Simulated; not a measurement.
# EuN: how the settings move a single-point run

Aim: see which settings change the result for EuN, by how much, and at what cost.

Computed with an electronic-structure code (reference: DFT, PBE, all-electron LAPW, scalar-relativistic, unless a step's input says otherwise).

## 1. The system as given

It takes space group Fm-3m (No. 225, cubic). The conventional cell has a = 5.328 Å, b = 5.328 Å, c = 5.328 Å, α = 90.00°, β = 90.00°, γ = 90.00°. Around Eu (site symmetry m-3m) lie 6 N at 2.66 Å. N (site symmetry m-3m) has 6 Eu at 2.66 Å as nearest neighbours.

Structure file:

```
CELL_PARAMETERS angstrom
0.00000 2.66409 2.66409
2.66409 0.00000 2.66409
2.66409 2.66409 0.00000
ATOMIC_POSITIONS crystal
Eu 0.00000 0.00000 0.00000
N 0.50000 0.50000 0.50000
```

## 2. The reference run

input.yaml

```yaml
crystal:
  lattice:
    - [0.0, 2.6640850329, 2.6640850329]
    - [2.6640850329, 0.0, 2.6640850329]
    - [2.6640850329, 2.6640850329, 0.0]
  atoms:
    - { symbol: Eu, position: [0.0, 0.0, 0.0], spin: 7.0 }
    - { symbol: "N", position: [0.5, 0.5, 0.5] }
magnetization:
  spin_polarized: true
kpoints:
  mp_grid: { grid: [11, 11, 11] }
scf:
  occupations: { method: fermi_dirac, width: 0.05 }
hamiltonian:
  xc: pbe
  pseudopotentials: { kind: all_electron, lapw: { basis_error: 0.001 } }
output:
  forces: true
  stress: true
  eigenvalues: false
  populations: true
```

Run with:

```bash
$ dft run input.yaml --threads 1 --pin off --max-ram 3072MiB --backend cpu --events-out ev --progress --plain --runs-dir out
```

Excerpt of the output:

```text
[...]
Basis set: ecut = 264.3132758144454 eV, 339 PW (Γ), exchange–correlation at level 2
[...]
Magnetic group: BNS 225.116 (UNI 1618), of the structure as read, at distance tolerance 3.4e-5 Å
k-points: 56 of 1331
[...]
SCF iter   1: F=—  HF=-296562.878965 eV  |F-HF|=—  |Δ(HF+E_count)|=         —  Δρ=5.31e-2 (↑3.95e-2 ↓5.31e-2)  dr2=5.14e0  dr2_m=9.26e-2  M=6.043 μB ∫|m|=6.761 μB  β_m=0.30  ethr=1.29e-2  ⟨swp⟩=2.0  Hψ=19719  notcnv=0
[...]
preconditioner: auto → Kerker (q_TF=auto, 2.754 Å⁻¹)  [metal: Δε(μ)=0.019 eV  Ē_g=12.254 eV  σ=0.050 eV  W_gap=0.10  n_scr=14 (ndim 8)  ℏωp=27.0 eV  f_vac=0.000  D(μ)=1.57/eV (n_scr^D=14)]
[...]
SCF iter   2: F=—  HF=-296562.668043 eV  |F-HF|=—  |Δ(HF+E_count)|=   2.11e-1  Δρ=2.86e-2 (↑1.47e-2 ↓2.86e-2)  dr2=1.03e0  dr2_m=5.60e-2  M=6.049 μB ∫|m|=6.981 μB  β_m=0.33  ethr=1.28e-2  ⟨swp⟩=2.0  Hψ=9409  notcnv=0
[...]
SCF iter  14: F=—  HF=-296563.091017 eV  |F-HF|=—  |Δ(HF+E_count)|=   1.88e-8  Δρ=1.32e-6 (↑8.79e-7 ↓1.32e-6)  dr2=2.85e-9  dr2_m=3.24e-11  M=6.000 μB ∫|m|=6.982 μB  β_m=0.99  ethr=2.39e-11  ⟨swp⟩=3.0  Hψ=9699  notcnv=0
SCF iter  15: F=-296563.091017 eV  HF=-296563.091017 eV  |F-HF|=4.10e-8  |Δ(HF+E_count)|=   3.84e-9  Δρ=3.25e-6 (↑3.25e-6 ↓3.66e-7)  dr2=8.59e-9  dr2_m=7.31e-10  M=6.000 μB ∫|m|=6.982 μB  ethr=7.48e-12 (applied; sched 7.13e-12)  ⟨swp⟩=3.0  Hψ=9753  notcnv=0
[...]
SCF converged after 15 iterations
Magnetization: 6.0000 μB (23.0000 up, 17.0000 down)
[...]
Free energy (F): -296563.091017 eV
[...]
E sigma→0 (E₀):  -296563.077960 eV
[...]
Fermi energy:    12.700461 eV
[...]
  P = ⅓ Tr σ = -13.1701 GPa (-131.701 kbar)
[...]
```

It took 16 s on 1 thread of AMD EPYC 9B45 (Zen 5), shared host; peak memory 0.56 GiB.

## 3. Changed: mixing.algorithm broyden, mixing.beta 0.7, xc pbesol

input.yaml, as its differences from that of step 2:

```diff
@@ -14,4 +14,5 @@
   occupations: { method: fermi_dirac, width: 0.05 }
+  mixing: { algorithm: broyden, beta: 0.7 }
 hamiltonian:
-  xc: pbe
+  xc: pbesol
   pseudopotentials: { kind: all_electron, lapw: { basis_error: 0.001 } }
```

Run with:

```bash
$ dft run input.yaml --threads 1 --pin off --max-ram 3072MiB --backend cpu --events-out ev --progress --plain --runs-dir out
```

The program printed (excerpt; [...] marks lines left out):

```text
settings of this run that can trade accuracy for cost: output.eigenvalues: false. Do not mix this run's numbers with those of runs without the same settings; the input reference describes each key
Eu: projections on atomic orbitals take those of the free atom 1s2 2s2 2p6 3s2 3p6 3d10 4s2 4p6 4d10 4f7 5s2 5p6 5d0 6s2, of charge +0.00 (hamiltonian.pseudopotentials.projection_atoms)
N: projections on atomic orbitals take those of the free atom 1s2 2s2 2p3, of charge +0.00 (hamiltonian.pseudopotentials.projection_atoms)
LAPW: plane waves up to 8.332 Å⁻¹, error target 1.0e-3 eV per atom; small_component_spin mean_spin; N in spheres of 1.088 Å, 7 of its electrons in bands, Dirac shells []; Eu in spheres of 1.576 Å, 33 of its electrons in bands, Dirac shells []
[...]
Pseudopotentials: kind: all_electron
Pseudopotential: Eu, LAPW, valence charge 33, Koelling and Harmon's equation, gaussian nucleus
Pseudopotential: N, LAPW, valence charge 7, Koelling and Harmon's equation, gaussian nucleus
Functional definition: PBEsol
[...]
Crystal: 2 atoms, lattice volume = 37.816 Å³
Basis set: ecut = 264.4677444314589 eV, 339 PW (Γ), exchange–correlation at level 2
Bands: 29, of which v1, the nominal top of the filled ones, is band 20 counted from 1 (19 counted from 0)
Symmetry: 48 space group operations
Space group: Fm-3m (ITA 225), of the structure as read, at distance tolerance 3.4e-5 Å
[...]
SCF iter  15: F=-296455.705788 eV  HF=-296455.705788 eV  |F-HF|=4.06e-8  |Δ(HF+E_count)|=   1.01e-8  Δρ=3.24e-6 (↑3.24e-6 ↓3.27e-7)  dr2=7.96e-9  dr2_m=7.96e-10  M=6.000 μB ∫|m|=6.975 μB  ethr=7.21e-12 (applied; sched 2.10e-12)  ⟨swp⟩=2.8  Hψ=9553  notcnv=0
[...]
this state was not tested for a lower state beside it, because the mixer in use, unlike msr1, does not test its closes by its own steps (another_mixer; see scf.mixing.algorithm and scf.lower_state_search)
SCF converged after 15 iterations
Magnetization: 6.0000 μB (23.0000 up, 17.0000 down)
Absolute magnetization: 6.9746 μB (∫|ρ↑−ρ↓|)
Spin contamination: 0.3232 ħ² per cell (⟨S²⟩ above its minimum at these occupations)
Per-site moments (μB) at R_I (Å): [(6.414631920237721, 1.5764825483914053), (-0.4608703729023822, 1.0876024448106345)]
Free energy (F): -296455.705788 eV
[...]
E sigma→0 (E₀):  -296455.692488 eV
Entropy (-TS):   -0.026600 eV (-13.300 meV/atom)
Fermi energy:    12.540149 eV
[...]
--- Forces (eV/Å), atoms counted from 1 ---
  atom   1  Eu     0.00000000     0.00000000     0.00000000
  atom   2  N      0.00000000     0.00000000     0.00000000
[...]
--- Stress (GPa, compression-positive) ---
      -17.085828       0.000000       0.000000
        0.000000     -17.085828      -0.000000
        0.000000      -0.000000     -17.085828
  P = ⅓ Tr σ = -17.0858 GPa (-170.858 kbar)
--- Löwdin populations: 2 sites ---
  site symbol       q [e]    m [muB]
     0     Eu     62.4167     6.5390
     1      N      7.5366    -0.5557
  spilling = 0.000667 (of n_electrons = 70.000000)
settings of this run that can trade accuracy for cost: output.eigenvalues: false. Do not mix this run's numbers with those of runs without the same settings; the input reference describes each key
```

Run time: 17 s. Hardware: 1 thread of AMD EPYC 9B45 (Zen 5), shared host; peak memory 0.56 GiB.

A change of functional puts the total energy on another scale; the pressure goes from -13.2 to -17.1 GPa. At this fixed cell a lower pressure means that this functional prefers a smaller volume than the reference.

## 4. Comparison

```tsv
run	ending	energy change	pressure (GPa)	abs. moment (μB)	force (eV/Å)	cycles	time
reference	converged	-	-13.2	6.98	0.00	15	16 s
1: mixing.algorithm broyden, mixing.beta 0.7, xc pbesol	converged	not comparable	-17.1	6.97	0.00	15	17 s
```

Residual by cycle in the longest SCF loop of each run; runs are numbered as in the table. The quantity is the density residual dr2, in eV.

```tsv
cycle	reference	run 1
1	5.14	4.65
2	1.03	1.25
4	0.166	0.414
5	0.0285	0.00598
6	0.017	0.00349
7	0.00243	0.00157
9	4.9e-5	2.4e-4
10	1.4e-5	2.6e-5
11	2.1e-6	1.6e-6
12	3.9e-7	5.3e-7
14	2.8e-9	8.4e-10
15	8.6e-9	8.0e-9
```

What this shows: Total energies don't compare across a change of functional; the pressure goes from -13.2 to -17.1 GPa. At this fixed cell a lower pressure means that this functional prefers a smaller volume than the reference. The structure is not at rest: the sound run finds -13 GPa, so these are no properties of the relaxed crystal. 
